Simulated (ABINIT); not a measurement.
The system is NbRu.

```
Ru Nb
1.0
     3.00000    0.00000    0.00000
     0.00000    3.00000    0.00000
     0.00000    0.00000    3.38000
Ru Nb
1 1
Direct
  0.50000 0.50000 0.50000
  0.00000 0.00000 0.00000
```

Base run:

| Property | Result |
| --- | --- |
| Program | ABINIT 10.8.3 (patched build) |
| Functional | r2SCAN |
| Potentials or basis | JTH PAW PBE v2.0 |
| Cutoff | 517 eV |
| k mesh | 9 × 9 × 8 |
| Occupations | fermi-dirac, width 0.05 eV |
| Spin | no spin polarisation |

Its results: band gap on the k mesh none (metal or under the smearing width); pressure 9.9 GPa.

Question: After a change of settings the same cell gave: band gap on the k mesh none (metal or under the smearing width); pressure -0.2 GPa. Which change was it?
A. functional from r2SCAN to PW91
B. functional from r2SCAN to revPBE
C. functional from r2SCAN to LDA
D. functional from r2SCAN to BLYP

Answer: C.

Caveats: the PAW data sets were made with another functional, which shifts forces and pressure a little.

Run times: 11 timed runs behind this (inputs of 2 atoms) took 36 s to 2.3 min of wall time each (median 43 s), on one thread of Arm Neoverse V1. The hosts were shared, so the times are rough.
